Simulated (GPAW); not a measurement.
# InTe in GPAW: convergence with k mesh

Input of the first run (k mesh 2 × 2 × 2); the others differ in this setting and in those tied to it:

The input run.py:

```python
from ase.dft.bandgap import bandgap
from ase.io import read, write
from ase.units import GPa
from gpaw import GPAW, PW, setup_paths

setup_paths.insert(0, '.')

atoms = read('InTe.xyz')

calc = GPAW(mode=PW(600),
            xc='PBEsol',
            kpts={'size': (2, 2, 2), 'gamma': True},
            occupations={'name': 'fermi-dirac', 'width': 0.05},
            nbands=18,
            convergence={'density': 1e-05, 'energy': 1e-05},
            maxiter=100,
            txt='gpaw.txt')
atoms.calc = calc
energy = atoms.get_potential_energy()
forces = atoms.get_forces()
stress = atoms.get_stress()
calc.write('gs.gpw')
write('result.traj', atoms)
print(f'Energy: {energy:.6f} eV')
print('Forces (eV/A):')
print(forces.round(4))
print('Stress (GPa):', (stress / GPa).round(3))
print('Fermi level:', round(calc.get_fermi_level(), 4), 'eV')
print(f'Gap: {bandgap(calc)[0]:.4f} eV, direct: {bandgap(calc, direct=True)[0]:.4f} eV')
```

InTe.xyz

```xyz
2
Lattice="3.8823560000 0.0000000000 0.0000000000 0.0000000000 3.8823560000 0.0000000000 0.0000000000 0.0000000000 3.8823560000" Properties=species:S:1:pos:R:3 pbc="T T T"
Te     1.9411780000      1.9411780000      1.9411780000
In     0.0000000000      0.0000000000      0.0000000000
```

Potentials or basis: PAW data sets generated in the run's folder for this functional, pw.

Command:

```console
$ gpaw-setup -f PBEsol In Te
$ OMP_NUM_THREADS=1 python run.py
```

The cell comes from a database or a generator and needn't be the stable form of this composition.

Hardware: 1 thread of Intel(R) Xeon(R) Platinum 8488C (Sapphire Rapids), on a shared host.

**Question.** The values tried are 2 × 2 × 2, 3 × 3 × 3, 4 × 4 × 4, 5 × 5 × 5, 6 × 6 × 6, 8 × 8 × 8, 9 × 9 × 9, loosest first. From which on does the pressure stay within 0.1 GPa of the tightest run that finished?

**Answer.** From 6 × 6 × 6 on.

```csv
k mesh,"energy less the tightest run, at zero smearing (meV/atom)",pressure (GPa),SCF cycles,CPU time (s),peak memory (GiB)
2 × 2 × 2,487.47,-3.21,10,6.9,0.15
3 × 3 × 3,216.53,-0.76,9,6.7,0.15
4 × 4 × 4,47.28,-3.05,9,9.1,0.15
5 × 5 × 5,59.60,-2.11,9,8.7,0.15
6 × 6 × 6,2.15,-3.17,9,12,0.16
8 × 8 × 8,-3.67,-3.08,9,17,0.18
9 × 9 × 9,0.00,-3.10,9,17,0.18
```

Not settled before the last step: the energy (to 1 meV/atom). Meshes of other sizes hit other points, so gaps and Fermi surfaces needn't settle smoothly. The tightest run that finished is the yardstick and may itself not be fully converged.

Spin-orbit coupling is left out, which matters for the levels of Te.
